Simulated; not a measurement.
Input file:

```yaml
crystal:
  lattice:
    - [5.9348911342, 0.0, 0.0]
    - [-2.9674455671, 5.1397664909, 0.0]
    - [0.0, 0.0, 6.7903011951]
  atoms:
    - { symbol: Ba, position: [0.6546079028, 0.0, 0.8333333333] }
    - { symbol: Ba, position: [0.0, 0.6546079028, 0.1666666667] }
    - { symbol: Ba, position: [0.3453920972, 0.3453920972, 0.5] }
    - { symbol: Zn, position: [0.5852377028, 0.0, 0.3333333333] }
    - { symbol: Zn, position: [0.0, 0.5852377028, 0.6666666667] }
    - { symbol: Zn, position: [0.4147622972, 0.4147622972, 0.0] }
    - { symbol: O, position: [0.4201895517, 0.1213244632, 0.1222788492] }
    - { symbol: O, position: [0.8786755368, 0.2988650885, 0.4556121825] }
    - { symbol: O, position: [0.7011349115, 0.5798104483, 0.7889455159] }
    - { symbol: O, position: [0.1213244632, 0.4201895517, 0.8777211508] }
    - { symbol: O, position: [0.2988650885, 0.8786755368, 0.5443878175] }
    - { symbol: O, position: [0.5798104483, 0.7011349115, 0.2110544841] }
basis:
  ecutwfc: 420
kpoints:
  mp_grid: { grid: [6, 6, 4] }
hamiltonian:
  xc: pbe
  dispersion: d3bj
scf:
  occupations: { method: gaussian, width: 0.02 }
output:
  forces: true
  stress: true
  eigenvalues: true
relax:
  adjacent_minimum: "off"
  f_tol: 0.005
  max_steps: 50
  cell: { stress_tol: 0.05 }
```

It can be run as
```bash
dft run input.yaml --threads 2 --pin off --backend cpu --events-out ev --progress --plain --runs-dir out  # memory cap (--max-ram) not shown
```

All numbers below come from DFT PBE+D3(BJ), scalar-relativistic, plane waves, PAW.

From the run's log, abridged (final results; tables in files aren't shown):

```
SCF 8 converged in 6 iterations: F = -31222.494793 eV  dr2 = 2.47e-11
SCF converged after 6 iterations
Free energy (F): -31222.494793 eV
Harris-Foulkes:  -31222.494793 eV  (|F-HF|=1.82e-11)
Internal energy: -31222.494793 eV  (E = F + TS)
E sigma→0 (E₀):  -31222.494793 eV
Fermi energy:    8.845506 eV
--- Per-component energies (eV) ---
  E_band       = 45.553799
  E_kinetic    = 1953.594393
  E_local      = -9060.374524  (includes V_loc(G=0)·N_el)
  E_nonlocal   = 2312.911299
  E_hartree    = 3748.658230
  E_xc         = -1363.460786
  E_vxc        = -1134.479128  (∫ρ·V_xc dr)
  E_paw        = -22116.199642  (= ΣΔE_a)
  E_vpaw       = -1523.428227  (= ΣTr[D̂ρ^β])
  E_aug_tail   = 0.013448  (compensation charges beyond the density's cutoff)
  E_ewald      = -6695.016057
  E_disp       = -2.621153  (pairwise vdW)
  E_smearing   =  0.000000  (= −TS)
--- Forces (eV/Å), atoms counted from 1 ---
  atom   1  Ba    -0.00073485     0.00000000     0.00000000
  atom   2  Ba     0.00036742    -0.00063639     0.00000000
  atom   3  Ba     0.00036742     0.00063639     0.00000000
  atom   4  Zn     0.00112775     0.00000000     0.00000000
  atom   5  Zn    -0.00056388     0.00097666     0.00000000
  atom   6  Zn    -0.00056388    -0.00097666     0.00000000
  atom   7  O     -0.00033344    -0.00010209     0.00110745
  atom   8  O      0.00025514    -0.00023773     0.00110745
  atom   9  O      0.00007831     0.00033982     0.00110745
  atom  10  O      0.00007831    -0.00033982    -0.00110745
  atom  11  O     -0.00033344     0.00010209    -0.00110745
  atom  12  O      0.00025514     0.00023773    -0.00110745
--- Stress (GPa, compression-positive) ---
        0.007721       0.000000       0.000000
        0.000000       0.007721       0.000000
        0.000000       0.000000      -0.008955
  P = ⅓ Tr σ = 0.0022 GPa (0.022 kbar)
--- Band table (eV; the first three rows and the last of 24) ---
  k-point 0: bands = ["-17.7365", "-17.5871", "-17.5871", "-8.7563", "-8.7033", "-8.7033", "-8.5011", "-8.5011", "-8.3629", "-3.3673", "-3.1827", "-3.0634", "-3.0634", "-2.9036", "-2.9036", "-2.8848", "-2.5858", "-2.5858", "2.2859", "2.2859", "2.3413", "2.4320", "2.4593", "2.4593", "2.8160", "2.8160", "2.8837", "3.0561", "3.0561", "3.1355", "3.2395", "3.2395", "3.3246", "3.9094", "3.9094", "5.2988", "5.5284", "5.7497", "5.7497", "6.5520", "6.5520", "6.6607", "6.7318", "6.7318", "6.8278", "6.8380", "6.8380", "7.0330", "7.4280", "7.6101", "7.6101", "10.0808", "11.9544", "11.9544", "12.8388", "12.8388", "13.0337", "13.2944", "13.2944", "13.6576", "15.0616", "15.0616", "15.1230"]
  k-point 1: bands = ["-17.7213", "-17.6318", "-17.5574", "-8.7941", "-8.7809", "-8.5928", "-8.5200", "-8.4644", "-8.3775", "-3.3828", "-3.2473", "-3.1411", "-3.0847", "-2.9214", "-2.8040", "-2.7221", "-2.6599", "-2.5584", "2.2857", "2.3004", "2.3402", "2.4256", "2.4361", "2.5367", "2.8592", "2.8623", "2.8964", "2.9960", "3.1127", "3.1182", "3.2064", "3.2985", "3.3114", "3.5211", "4.3792", "5.3564", "5.3811", "5.5208", "5.8673", "6.2063", "6.3607", "6.6550", "6.7448", "6.8023", "6.8788", "6.9155", "6.9988", "7.0883", "7.3898", "7.5110", "7.5997", "10.5929", "11.8412", "11.9713", "12.5645", "12.8238", "12.8654", "12.9883", "13.3390", "14.1318", "14.4011", "15.0234", "15.0460"]
  k-point 2: bands = ["-17.6816", "-17.6816", "-17.5471", "-8.8150", "-8.8150", "-8.5344", "-8.5335", "-8.4168", "-8.4168", "-3.3327", "-3.3170", "-3.3170", "-2.9487", "-2.9487", "-2.6994", "-2.6492", "-2.6454", "-2.6454", "2.2883", "2.3260", "2.3260", "2.4222", "2.4222", "2.6049", "2.8933", "2.9180", "2.9180", "3.0354", "3.0354", "3.1536", "3.2531", "3.2679", "3.3111", "3.3111", "4.9254", "4.9254", "5.4351", "5.4351", "5.8522", "6.0849", "6.0849", "6.7050", "6.7428", "6.8026", "6.8026", "7.0195", "7.0195", "7.3176", "7.3969", "7.4596", "7.4596", "11.5397", "11.5397", "11.8557", "12.4818", "12.4818", "12.8946", "12.8946", "13.3081", "13.4540", "14.8587", "14.9828", "15.1086"]
  k-point 23: bands = ["-17.6418", "-17.6283", "-17.6283", "-9.0005", "-8.8012", "-8.8012", "-8.4065", "-8.4065", "-8.3828", "-3.0424", "-3.0424", "-2.9442", "-2.8653", "-2.8653", "-2.8058", "-2.7517", "-2.6364", "-2.6364", "2.2859", "2.2859", "2.3831", "2.4095", "2.4661", "2.4661", "2.8978", "2.8978", "2.9167", "2.9628", "2.9628", "3.0523", "3.1463", "3.2202", "3.2202", "4.0855", "4.0855", "5.0105", "5.2721", "5.5124", "5.5124", "5.9237", "6.2118", "6.2118", "6.5032", "6.5410", "6.5410", "6.9379", "6.9379", "7.0591", "7.4122", "7.5011", "7.5011", "12.4580", "12.4580", "12.6558", "13.0831", "13.1130", "13.1130", "13.9399", "13.9399", "13.9511", "14.3053", "14.5696", "14.5696"]
--- Relaxed structure (6 steps of the walk, 6 accepted, 2 SCFs on fresh bases) ---
  F+E_penalty+E_count = -31222.49479288 eV   max|allowed force component| = 1.128e-3 eV/Å   (the final SCF, on the basis selected at the relaxed cell)
  cell:  # Å, volume = 202.2958 Å³
    - [5.89183744, 0.0, 0.0]
    - [-2.94591872, 5.10248090, 0.0]
    - [0.0, 0.0, 6.72906511]
  atoms:
    - { symbol: Ba, position: [0.65547404, 0.0, 0.83333333] }
    - { symbol: Ba, position: [0.0, 0.65547404, 0.16666666] }
    - { symbol: Ba, position: [0.34452595, 0.34452595, 0.5] }
    - { symbol: Zn, position: [0.58651642, 0.0, 0.33333333] }
    - { symbol: Zn, position: [0.0, 0.58651642, 0.66666666] }
    - { symbol: Zn, position: [0.41348357, 0.41348357, 0.0] }
    - { symbol: O, position: [0.41951401, 0.12003085, 0.12213477] }
    - { symbol: O, position: [0.87996914, 0.29948315, 0.45546811] }
    - { symbol: O, position: [0.70051684, 0.58048598, 0.78880144] }
    - { symbol: O, position: [0.12003085, 0.41951401, 0.87786522] }
    - { symbol: O, position: [0.29948315, 0.87996914, 0.54453188] }
    - { symbol: O, position: [0.58048598, 0.70051684, 0.21119855] }
```

The relaxation met its thresholds.

The PBE+D3(BJ) cell relaxation behind this (12 atoms in its input) needed 1.8 min of wall time on 2 threads (processor not recorded). The program was a development build.
